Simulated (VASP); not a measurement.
# Fe2Si (P-3m1) in VASP: single point with PBE

Aim: the single point of Fe2Si with PBE.

Program: VASP 6.6.1. These are calculated values, not measurements. Logs are shortened: lines on timing, memory, paths and dates and some standing lists are left out, and cuts for length are marked.

### Step 1. The structure

The structure is trigonal, space group P-3m1 (No. 164). Conventional cell: a = 3.926 Å, b = 3.926 Å, c = 4.833 Å, α = 90.00°, β = 90.00°, γ = 120.00°. Fe (site symmetry -3m) is surrounded by 8 Fe at 2.42 Å and 6 Si at 2.74 Å. Fe (site symmetry -3m) is surrounded by 8 Fe at 2.42 to 2.75 Å and 6 Si at 2.43 Å. Fe (site symmetry 3m) has 5 Si at 2.37 to 2.43 Å and 3 Fe at 2.42 Å as nearest neighbours. Around Si (site symmetry 3m) lie 8 Fe at 2.37 to 2.43 Å.

### Step 2. Single point, PBE, collinear spin, typed start

INCAR

```
  ALGO = Normal
  EDIFF = 1E-7
  ENCUT = 520
  GGA = PE
  ISIF = 2
  ISMEAR = 0
  ISPIN = 2
  LASPH = True
  LCHARG = False
  LMAXMIX = 4
  LORBIT = 11
  LREAL = False
  LWAVE = False
  MAGMOM = 2.84 2.11 1.63 1.63 0 0
  NBANDS = 33
  NELM = 150
  PREC = Accurate
  SIGMA = 0.1
```

KPOINTS

```
k-points
0
Gamma
  6 6 4
```

POSCAR

```
Fe2Si
1.0
    3.9263824555      0.0000000000      0.0000000000
   -1.9631912277      3.4003469514      0.0000000000
    0.0000000000      0.0000000000      4.8327988863
Fe Si
4 2
Direct
    0.0000000000      0.0000000000      0.0000000000
    0.0000000000      0.0000000000      0.5000000000
    0.3333333333      0.6666666667      0.8221763748
    0.6666666667      0.3333333333      0.1778236252
    0.3333333333      0.6666666667      0.3197860885
    0.6666666667      0.3333333333      0.6802139115
```

Potentials or basis: VASP PAW PBE potentials, release 64 (Fe, Si).

Launch:

```
> cat potpaw_PBE.64/Fe/POTCAR potpaw_PBE.64/Si/POTCAR > POTCAR
> mpirun -np 1 vasp_std > vasp.out
```

OUTCAR:

```text
EDIFF = 1E-7
   ENCUT = 520
   GGA = PE
   ISIF = 2
   ISMEAR = 0
   ISPIN = 2
   LASPH = True
   LORBIT = 11
   LREAL = False
   NELM = 150
   PREC = Accurate

 ion  position               nearest neighbor table
   1  0.000  0.000  0.000-   2 2.42   2 2.42   4 2.42   3 2.42   3 2.42   4 2.42   4 2.42   3 2.42
                             6 2.74   5 2.74   6 2.74   5 2.74   6 2.74   5 2.74
   2  0.000  0.000  0.500-   1 2.42   1 2.42   6 2.43   5 2.43   5 2.43   6 2.43   6 2.43   5 2.43
                             4 2.75   3 2.75   3 2.75   4 2.75   3 2.75   4 2.75
   3  0.333  0.667  0.822-   6 2.37   6 2.37   6 2.37   5 2.40   1 2.42   1 2.42   1 2.42   5 2.43
                             2 2.75   2 2.75   2 2.75   4 2.84   4 2.84   4 2.84
   4  0.667  0.333  0.178-   5 2.37   5 2.37   5 2.37   6 2.40   1 2.42   1 2.42   1 2.42   6 2.43
                             2 2.75   2 2.75   2 2.75   3 2.84   3 2.84   3 2.84
   5  0.333  0.667  0.320-   4 2.37   4 2.37   4 2.37   3 2.40   3 2.43   2 2.43   2 2.43   2 2.43
                             1 2.74   1 2.74   1 2.74   6 2.86   6 2.86   6 2.86
   6  0.667  0.333  0.680-   3 2.37   3 2.37   3 2.37   4 2.40   4 2.43   2 2.43   2 2.43   2 2.43
                             1 2.74   1 2.74   1 2.74   5 2.86   5 2.86   5 2.86

  LATTYP: Found a hexagonal cell.
 ALAT       =     3.9263824555
 C/A-ratio  =     1.2308528120

  Lattice vectors:

 A1 = (   3.9263824555,   0.0000000000,   0.0000000000)
 A2 = (  -1.9631912277,   3.4003469514,   0.0000000000)
 A3 = (   0.0000000000,   0.0000000000,   4.8327988863)

Analysis of symmetry for initial positions (statically):
=====================================================================
 Subroutine PRICEL returns:
 Original cell was already a primitive cell.

 Routine SETGRP: Setting up the symmetry group for a
 hexagonal supercell.

 Subroutine GETGRP returns: Found 12 space group operations
 (whereof 12 operations were pure point group operations)
 out of a pool of 24 trial point group operations.

The static configuration has the point symmetry D_3d.

Analysis of symmetry for dynamics (positions and initial velocities):
=====================================================================
 Subroutine PRICEL returns:
 Original cell was already a primitive cell.

 Routine SETGRP: Setting up the symmetry group for a
 hexagonal supercell.

 Subroutine GETGRP returns: Found 12 space group operations
 (whereof 12 operations were pure point group operations)
 out of a pool of 24 trial point group operations.

The dynamic configuration has the point symmetry D_3d.

Analysis of structural, dynamic, and magnetic symmetry:
=====================================================================
 Subroutine PRICEL returns:
 Original cell was already a primitive cell.

 Routine SETGRP: Setting up the symmetry group for a
 hexagonal supercell.

 Subroutine GETGRP returns: Found 12 space group operations
 (whereof 12 operations were pure point group operations)
 out of a pool of 24 trial point group operations.

The overall configuration has the point symmetry D_3d.

 Subroutine INISYM returns: Found 12 space group operations
 (whereof 12 operations are pure point group operations),
 and found     1 'primitive' translations

----------------------------------------------------------------------------------------

                                     Primitive cell

  volume of cell :      64.5230

  direct lattice vectors                    reciprocal lattice vectors
     3.926382456  0.000000000  0.000000000     0.254687365  0.147043819  0.000000000
    -1.963191228  3.400346951  0.000000000     0.000000000  0.294087637  0.000000000
     0.000000000  0.000000000  4.832798886     0.000000000  0.000000000  0.206919432

  length of vectors
     3.926382456  3.926382455  4.832798886     0.294087637  0.294087637  0.206919432

  position of ions in fractional coordinates (direct lattice)
     0.000000000  0.000000000  0.000000000
     0.000000000  0.000000000  0.500000000
     0.333333333  0.666666667  0.822176375
     0.666666667  0.333333333  0.177823625
     0.333333333  0.666666667  0.319786089
     0.666666667  0.333333333  0.680213911

  ion indices of the primitive-cell ions
   primitive index   ion index
                 1           1
                 2           2
                 3           3
[... 57 lines left out ...]
   number of dos      NEDOS =    301   number of ions     NIONS =      6
   total plane-waves  NPLWV =  32400
   dimension x,y,z NGX =    30 NGY =   30 NGZ =   36
   dimension x,y,z NGXF=    60 NGYF=   60 NGZF=   72
   ions per type =               4   2
   NGX,Y,Z   is equivalent  to a cutoff of  12.70, 12.70, 12.38 a.u.
   NGXF,Y,Z  is equivalent  to a cutoff of  25.40, 25.40, 24.77 a.u.
 SYSTEM =  unknown system
   PREC   = accura    normal or accurate (medium, high low for compatibility)
   ISTART =      0    job   : 0-new  1-cont  2-samecut
   ICHARG =      2    charge: 1-file 2-atom 10-const
   ISPIN  =      2    spin polarized calculation?
   LNONCOLLINEAR =      F non collinear calculations
   LSORBIT =      F    spin-orbit coupling
   LASPH  =      T    aspherical Exc in radial PAW
   ENCUT  =  520.0 eV  38.22 Ry    6.18 a.u.   7.30  7.30  8.99*2*pi/ulx,y,z
   NELM   =    150;   NELMIN=  2; NELMDL= -5     # of ELM steps
   EDIFF  = 0.1E-06   stopping-criterion for ELM
   LREAL  =      F    real-space projection
   EDIFFG = 0.1E-05   stopping-criterion for IOM
   NSW    =      0    number of steps for IOM
   IBRION =     -1    ionic relax: 0-MD 1-quasi-New 2-CG
   NFREE  =      0    steps in history (QN), initial steepest desc. (CG)
   ISIF   =      2    stress and relaxation
   ISYM   =      2    0-nonsym 1-usesym 2-fastsym
   POTIM  = 0.5000    time-step for ionic-motion
   TEBEG  =    0.0;   TEEND  =   0.0 temperature during run
   PSTRESS=    0.0 pullay stress
   NELECT =      40.0000    total number of electrons
   NUPDOWN=      -1.0000    fix difference up-down
   EMIN   =  10.00;   EMAX   =-10.00  energy-range for DOS
   EFERMI =   0.00;   METHOD = LEGACY
   ISMEAR =     0;   SIGMA  =   0.10  broadening in eV -4-tet -1-fermi 0-gaus
   EFERMI_NEDOS =   21; number of points for ismear=-14 and -15
   IALGO  =     38    algorithm
   IMIX   =      4    mixing-type and parameters
     AMIX     =   0.40;   BMIX     =  1.00
     AMIX_MAG =   1.60;   BMIX_MAG =  1.00
  volume/ion in A,a.u.               =      10.75        72.57
  Fermi-wavevector in a.u.,A,eV,Ry     =   1.395908  2.637883 26.511738  1.948558
  Thomas-Fermi vector in A             =   2.519314
   LORBIT       =     11    0 simple, 1 ext, 2 COOP (PROOUT), +10 PAW based schemes
   GGA     = PE    functional components
   LHFCALC =     F    Hartree Fock is set to
   AEXX    =    0.0000 exact exchange contribution
   IVDW    =     0    specifies the selected vdW correction
   LEPSILON=     F    determine dielectric tensor
   LRPA    =     F    only Hartree local field effects (RPA)
 spin polarized calculation
 Gauss-broadening in eV      SIGMA  =   0.10
  energy-cutoff  :      520.00
  volume of cell :       64.52
 maximum number of plane-waves:      1758
 NGX is ok and might be reduce to    30
   NGX = 15   NGY = 15   NGZ = 17

 number of electron      39.9999990 magnetization       4.0632562

 Free energy of the ion-electron system (eV)
  ---------------------------------------------------
  ext. energy  EPLUGINS =         0.00000000
  ---------------------------------------------------
  free energy    TOTEN  =       -46.13449385 eV

  energy without entropy =      -46.11591189  energy(sigma->0) =      -46.12520287

 E-fermi :   9.0997     XC(G=0): -13.0983

 val. band max:        9.0828151758   @ k =   0.0000   0.1667   0.2500
 cond. band min:       9.1175369609   @ k =   0.5000   0.0000   0.5000
 fundamental gap:      0.0347217851
 Fermi energy:         9.0996864414

 spin component 1

 k-point     1 :       0.0000    0.0000    0.0000
  band No.  band energies     occupation
      1      -3.4421      1.00000
      2       1.5282      1.00000
      3       2.8208      1.00000
      4       3.8242      1.00000
      5       3.8242      1.00000
      6       5.0952      1.00000
[... 829 lines left out ...]
     31      16.6197      0.00000
     32      17.5941      0.00000
 Fermi energy:         9.0996864414

 spin component 2

 k-point     1 :       0.0000    0.0000    0.0000
  band No.  band energies     occupation
      1      -3.4540      1.00000
      2       1.5529      1.00000
      3       2.9323      1.00000
      4       4.4533      1.00000
      5       4.4533      1.00000
      6       5.8168      1.00000
[... 829 lines left out ...]
     31      16.7886      0.00000
     32      17.7119      0.00000
 [bands above 32 left out]

------------------------ aborting loop because EDIFF is reached ----------------------------------------

  FORCE on cell =-STRESS in cart. coord.  units (eV):
  Direction    XX          YY          ZZ          XY          YZ          ZX
  --------------------------------------------------------------------------------------
  -------------------------------------------------------------------------------------
  Total        0.0090661      0.0090661      0.0192500      0.0000000      0.0000000      0.0000000
  in kB        0.2251219      0.2251219      0.4779979      0.0000000      0.0000000      0.0000000
  external PRESSURE =       0.3094139 kB  Pullay stress =       0.0000000 kB

 VOLUME and BASIS-vectors are now :
 -----------------------------------------------------------------------------
  energy-cutoff  :      520.00
  volume of cell :       64.52
      direct lattice vectors                 reciprocal lattice vectors
     3.926382456  0.000000000  0.000000000     0.254687365  0.147043819  0.000000000
    -1.963191228  3.400346951  0.000000000     0.000000000  0.294087637  0.000000000
     0.000000000  0.000000000  4.832798886     0.000000000  0.000000000  0.206919432

 POSITION                                       TOTAL-FORCE (eV/Angst)
 -----------------------------------------------------------------------------------
      0.00000      0.00000      0.00000        -0.000000      0.000000      0.000000
      0.00000      0.00000      2.41640        -0.000000      0.000000      0.000000
     -0.00000      2.26690      3.97341         0.000000     -0.000000      0.019020
      1.96319      1.13345      0.85939         0.000000      0.000000     -0.019020
     -0.00000      2.26690      1.54546         0.000000     -0.000000      0.005013
      1.96319      1.13345      3.28734        -0.000000      0.000000     -0.005013
 -----------------------------------------------------------------------------------
    total drift:                               -0.000000      0.000000      0.000000

  FREE ENERGIE OF THE ION-ELECTRON SYSTEM (eV)
  ---------------------------------------------------
  free  energy   TOTEN  =       -46.1344938543 eV

  energy  without entropy=      -46.1159118889  energy(sigma->0) =      -46.12520287

 total charge

# of ion       s       p       d       tot
------------------------------------------
    1        0.480   0.604   6.236   7.320
    2        0.433   0.600   6.544   7.577
    3        0.451   0.609   6.544   7.604
    4        0.451   0.609   6.544   7.604
    5        0.713   0.896   0.000   1.609
    6        0.713   0.896   0.000   1.609
--------------------------------------------------
tot          3.240   4.214  25.869  33.323

 magnetization (x)

# of ion       s       p       d       tot
------------------------------------------
    1        0.009   0.000   2.551   2.560
    2       -0.011  -0.033   0.233   0.189
    3       -0.005  -0.017   0.725   0.703
    4       -0.005  -0.017   0.725   0.703
    5        0.001  -0.024   0.000  -0.023
    6        0.001  -0.024   0.000  -0.023
--------------------------------------------------
tot         -0.011  -0.114   4.233   4.108
```

Run time: 2.5 min. Hardware: 1 thread of AMD EPYC 7R13 (Zen 3), shared host; peak memory 0.21 GiB.

What came out:

| Quantity | Value |
| --- | --- |
| Free energy | -46.1345 eV |
| Pressure | 0.0 GPa |
| Largest force | 0.019 eV/Å |
| Band gap on the k mesh | none (metal or under the smearing width) |
| Net moment | 4.06 μB per cell |
| Site moments | Fe +2.56, +0.19, +0.70; Si -0.02 μB |
| Valence electrons inside the program's atomic spheres | Fe 7.32, 7.58, 7.60; Si 1.61 |

Forces in eV/Å, atoms in the order of the input:
```
Fe   0.000  0.000  0.000
Fe   0.000  0.000  0.000
Fe   0.000  0.000  0.019
Fe   0.000  0.000 -0.019
Si   0.000  0.000  0.005
Si   0.000  0.000 -0.005
```

Levels at points of the mesh, in eV from the Fermi level:
Spin up:
```tsv
k point	band 19	band 20	band 21	band 22	band 23	band 24	band 25	band 26
(0.00, 0.00, 0.00)	-0.74	-0.74	0.04	0.04	1.00	2.39	2.96	2.96
(0.50, 0.00, 0.00)	-1.27	-1.24	-0.70	-0.58	0.05	0.10	1.25	1.58
(0.00, 0.00, 0.50)	-1.00	-1.00	0.10	0.10	1.56	3.29	3.29	3.91
(0.50, 0.00, 0.50)	-1.07	-1.03	-0.67	-0.47	-0.40	0.52	1.60	1.91
```
Spin down:
```tsv
k point	band 15	band 16	band 17	band 18	band 19	band 20	band 21	band 22
(0.00, 0.00, 0.00)	-0.62	-0.30	-0.27	-0.27	0.87	0.87	1.09	1.09
(0.50, 0.00, 0.00)	-1.05	-0.93	-0.76	-0.76	0.54	0.62	0.66	0.87
(0.00, 0.00, 0.50)	-0.66	-0.66	-0.28	-0.28	0.90	0.90	1.01	1.01
(0.50, 0.00, 0.50)	-1.21	-0.82	-0.81	0.02	0.11	0.31	0.58	0.78
```
